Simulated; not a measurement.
# Nb2O5 (C2): single point with PBE

Aim: the single point of Nb2O5 with PBE.

All numbers are computed with an electronic-structure code; they aren't measurements. Logs are shortened: lines on timing, memory, paths and dates and some standing lists are left out, and cuts for length are marked.

## (1) The crystal as given

It takes space group C2 (No. 5, monoclinic). The conventional cell has a = 6.182 Å, b = 5.253 Å, c = 5.845 Å, α = 90.00°, β = 118.62°, γ = 90.00°. Nb (site symmetry 1) is surrounded by 5 O at 1.90 to 2.17 Å. O (site symmetry 1) has 2 Nb at 1.94 to 2.07 Å as nearest neighbours. O (site symmetry 1) has 2 Nb at 1.90 to 2.04 Å as nearest neighbours. Around O (site symmetry 2) lie 4 Nb at 2.17 to 2.41 Å and 2 O at 2.36 Å.

The cell comes from a database or a generator and needn't be the stable form of this composition.

## (2) Single point, PBE

The input, input.yaml:

```yaml
crystal:
  lattice:
    - [3.091102, -2.626306, 0.0]
    - [3.091102, 2.626306, 0.0]
    - [-2.800159, 0.0, 5.130743]
  atoms:
    - { symbol: Nb, position: [0.150302, 0.229092, 0.295059] }
    - { symbol: Nb, position: [0.770908, 0.849698, 0.704941] }
    - { symbol: O, position: [0.362684, 0.791066, 0.353734] }
    - { symbol: O, position: [0.762114, 0.88408, 0.036049] }
    - { symbol: O, position: [0.11592, 0.237886, 0.963951] }
    - { symbol: O, position: [0.208934, 0.637316, 0.646266] }
    - { symbol: O, position: [0.71714, 0.28286, 0.5] }
hamiltonian:
  xc: pbe
  pseudopotentials: { kind: paw }
kpoints:
  mp_grid: { grid: [7, 7, 5] }
scf:
  occupations: { method: gaussian, width: 0.011 }
output:
  forces: true
  stress: true
  eigenvalues: true
  write_density: true
  write_potential: true
  elf: true
  volumetric_format: npy
```

Potentials or basis: built-in PAW.

Started as:

```console
dft run input.yaml --threads 4 --pin off --max-ram 11264MiB --backend cpu --events-out ev --progress --plain --runs-dir out
```

What it wrote:

```text
Warning: RAYON_NUM_THREADS=4 ignored (pool sized by the plan → 4); use --threads N
Engine: dft, aarch64-unknown-linux-gnu
Pseudopotentials: kind: paw
Pseudopotential: Nb, paw, valence charge 13, recommended cutoff 420 eV (normal), Nb.paw
Pseudopotential: O, paw, valence charge 6, recommended cutoff 420 eV (normal), O.paw
Functional definition: PBE
  parameter kappa = 0.804
  parameter beta = 0.06672455060314922
  exchange = pbe_x(kappa = kappa, mu = beta*pi^2/3)
  correlation = pbe_c(beta = beta)
Crystal: 7 atoms, lattice volume = 83.305 Å³
Basis set: ecut = 420 eV, 1649 PW (Γ), exchange–correlation on 60×60×80 points (8 copies of the dense FFT grid, shifted against one another)
Bands: 35, of which v1, the nominal top of the filled ones, is band 28 counted from 1 (27 counted from 0)
Symmetry: 2 space group operations
Space group: C2 (ITA 5), of the structure as read, at distance tolerance 4.4e-5 Å
k-points: 72 of 245 (time reversal used)
Non-local potential: Nb, projectors of the file, l = 0: 3, l = 1: 2, l = 2: 2, l = 3: 1
Non-local potential: O, projectors of the file, l = 0: 2, l = 1: 2, l = 2: 1
PAW form: soft (Blöchl's): semilocal exchange-correlation on the pseudo side does not see the compensation charge
PAW one-centre angular grid: Nb, 590 points (default); XC on 64 Gauss nodes
PAW one-centre angular grid: O, 110 points (default); XC on 64 Gauss nodes
Initial density: superposition of atomic densities (neutral atoms: chi_scale 0, normalization atom), corrected by the library's trained network
Initial wavefunctions: pseudopotential atomic-orbital guess
Functional: x = pbe(κ = 0.804, μ = 0.2195149727645171), c = pbe(β = 0.06672455060314922)
SCF iter   1: F=—  HF=-11945.490936 eV  |F-HF|=—  |Δ(HF+E_count)|=         —  Δρ=7.19e-3  dr2=2.10e-2  ethr=1.77e-3  ⟨swp⟩=6.0  Hψ=10417  notcnv=0
preconditioner: auto → Resta (q_TF=auto, 2.554 Å⁻¹)  ε∞=7.4  [insulator: Δε(μ)=1.916 eV  Ē_g=10.200 eV  σ=0.011 eV  W_gap=1.00  n_scr=28 (ndim 8)  ℏωp=25.7 eV  f_vac=0.060  D(μ)=0.00/eV (n_scr^D=0)  ε∞_Penn≈7.4]
SCF iter   2: F=—  HF=-11945.492091 eV  |F-HF|=—  |Δ(HF+E_count)|=   1.15e-3  Δρ=3.87e-3  dr2=5.09e-3  ethr=3.76e-5  ⟨swp⟩=2.6  Hψ=4438  notcnv=0  defer=136
SCF iter   3: F=—  HF=-11945.493076 eV  |F-HF|=—  |Δ(HF+E_count)|=   9.86e-4  Δρ=1.77e-3  dr2=1.83e-3  ethr=9.08e-6  ⟨swp⟩=2.0  Hψ=3967  notcnv=0  defer=136
SCF iter   4: F=—  HF=-11945.493408 eV  |F-HF|=—  |Δ(HF+E_count)|=   3.32e-4  Δρ=3.14e-4  dr2=1.00e-4  ethr=3.28e-6  ⟨swp⟩=2.0  Hψ=3828  notcnv=0  defer=136
SCF iter   5: F=—  HF=-11945.493467 eV  |F-HF|=—  |Δ(HF+E_count)|=   5.88e-5  Δρ=2.98e-4  dr2=7.18e-5  ethr=1.79e-7  ⟨swp⟩=2.0  Hψ=3824  notcnv=0  defer=136
SCF iter   6: F=—  HF=-11945.493457 eV  |F-HF|=—  |Δ(HF+E_count)|=   1.00e-5  Δρ=8.37e-5  dr2=6.68e-6  ethr=1.28e-7  ⟨swp⟩=2.0  Hψ=3712  notcnv=0  defer=136
SCF iter   7: F=—  HF=-11945.493461 eV  |F-HF|=—  |Δ(HF+E_count)|=   4.57e-6  Δρ=2.53e-5  dr2=6.24e-7  ethr=1.19e-8  ⟨swp⟩=2.0  Hψ=3544  notcnv=0  defer=136
SCF iter   8: F=—  HF=-11945.493462 eV  |F-HF|=—  |Δ(HF+E_count)|=   7.95e-7  Δρ=2.75e-5  dr2=5.94e-7  ethr=1.11e-9  ⟨swp⟩=2.0  Hψ=3814  notcnv=0  defer=136
SCF iter   9: F=-11945.493462 eV  HF=-11945.493462 eV  |F-HF|=2.73e-8  |Δ(HF+E_count)|=   5.27e-8  Δρ=4.84e-6  dr2=1.92e-8  ethr=1.79e-10  ⟨swp⟩=10.9  Hψ=17456  notcnv=0
SCF 1 converged in 9 iterations: F = -11945.493462 eV  dr2 = 1.92e-8
SCF converged after 9 iterations
Free energy (F): -11945.493462 eV
Harris-Foulkes:  -11945.493462 eV  (|F-HF|=2.73e-8)
Internal energy: -11945.493462 eV  (E = F + TS)
E sigma→0 (E₀):  -11945.493462 eV
Fermi energy:    10.324823 eV
--- Per-component energies (eV) ---
  E_band       = -335.546760
  E_kinetic    = 1654.900760
  E_local      = -3689.801175  (includes V_loc(G=0)·N_el)
  E_nonlocal   = 470.125009
  E_hartree    = 1255.301841
  E_xc         = -718.062574
  E_vxc        = -893.840839  (∫ρ·V_xc dr)
  E_paw        = -6932.315537  (= ΣΔE_a)
  E_vpaw       = -387.545333  (= ΣTr[D̂ρ^β])
  E_aug_tail   = 0.012142  (compensation charges beyond the density's cutoff)
  E_ewald      = -3985.653928
  E_smearing   = -0.000000  (= −TS)
  E_closure    = -0.000000  (closes the sum)
  Σ components = -11945.493462   (vs F -11945.493462, Δ=0.00e0)
--- Forces (eV/Å), atoms counted from 1 ---
  atom   1  Nb    -0.00426755    -0.33128157    -0.34196196
  atom   2  Nb     0.00426755    -0.33128157     0.34196196
  atom   3  O      0.23051582     0.27763193     0.20135279
  atom   4  O      0.58461042    -0.04462738    -0.31637940
  atom   5  O     -0.58461042    -0.04462738     0.31637940
  atom   6  O     -0.23051582     0.27763193    -0.20135279
  atom   7  O     -0.00000000     0.19658100     0.00000000
  max |Σ_I F_I| component: 2.70e-5 eV/Å
--- Stress (GPa, compression-positive) ---
       -4.608868      -0.000000      -0.458723
       -0.000000      -4.139161      -0.000000
       -0.458724      -0.000000      -7.491914
  P = ⅓ Tr σ = -5.4133 GPa (-54.133 kbar)
--- Band table (eV; the first three rows and the last of 72) ---
  k-point 0: bands = ["-46.1068", "-46.0551", "-22.5349", "-22.3041", "-22.1421", "-22.1409", "-22.0705", "-21.9466", "-9.1576", "-7.4775", "-7.3860", "-7.1566", "-7.0403", "3.7503", "4.0163", "4.4247", "4.7891", "5.7139", "5.7684", "6.0429", "6.5659", "6.6871", "7.0098", "7.4322", "7.6981", "7.9483", "8.3314", "9.3557", "12.3011", "12.4240", "12.7085", "13.1828", "13.3763", "14.1061", "14.6375"]
  k-point 1: bands = ["-46.1019", "-46.0601", "-22.4945", "-22.3089", "-22.1845", "-22.1063", "-22.0671", "-21.9821", "-9.0341", "-7.5093", "-7.4188", "-7.2856", "-6.9981", "3.7622", "4.1054", "4.2911", "5.0243", "5.3112", "5.9033", "6.0929", "6.4369", "6.5957", "7.2627", "7.5294", "7.7629", "7.9212", "8.4076", "9.2057", "12.1393", "12.4122", "12.9783", "13.3045", "13.4343", "13.9527", "14.5993"]
  k-point 2: bands = ["-46.0891", "-46.0730", "-22.4027", "-22.3126", "-22.2333", "-22.1136", "-22.0562", "-22.0318", "-8.7712", "-7.6928", "-7.4612", "-7.4191", "-6.9460", "3.8555", "4.1040", "4.3141", "4.9539", "5.1803", "5.7179", "6.0896", "6.4868", "6.8957", "7.4125", "7.6094", "7.6599", "8.1552", "8.4226", "8.7920", "12.4081", "12.5174", "12.7887", "13.3100", "13.5528", "14.0129", "14.5705"]
  k-point 71: bands = ["-46.0951", "-46.0618", "-22.4766", "-22.3790", "-22.2296", "-22.1583", "-22.0673", "-22.0093", "-7.9849", "-7.6387", "-7.5422", "-7.3762", "-7.0919", "3.8885", "4.0027", "4.4812", "4.7248", "5.1722", "5.6205", "6.1898", "6.3745", "6.8012", "7.3211", "7.4865", "7.7094", "8.2134", "8.8260", "8.9612", "11.5543", "11.8471", "12.1534", "12.9065", "13.5017", "14.3281", "14.4673"]
```

It took 6 s on 4 threads of Arm Neoverse V2, shared host; peak memory 0.46 GiB.

What came out:

| Property | Result |
| --- | --- |
| Free energy | -11945.4935 eV |
| Pressure | -5.4 GPa |
| Largest force | 0.666 eV/Å |
| Band gap on the k mesh | 1.94 eV, indirect (least direct gap 2.42 eV) |

Forces in eV/Å, atoms in the order of the input:
```
Nb  -0.004 -0.331 -0.342
Nb   0.004 -0.331  0.342
O    0.231  0.278  0.201
O    0.585 -0.045 -0.316
O   -0.585 -0.045  0.316
O   -0.231  0.278 -0.201
O    0.000  0.197  0.000
```

Caveat: odd divisions of the mesh miss points on the zone boundary, where band edges often lie, so the gap on the mesh can be too wide; the pressure holds a Pulay correction of +0.7 GPa for the finite cutoff.
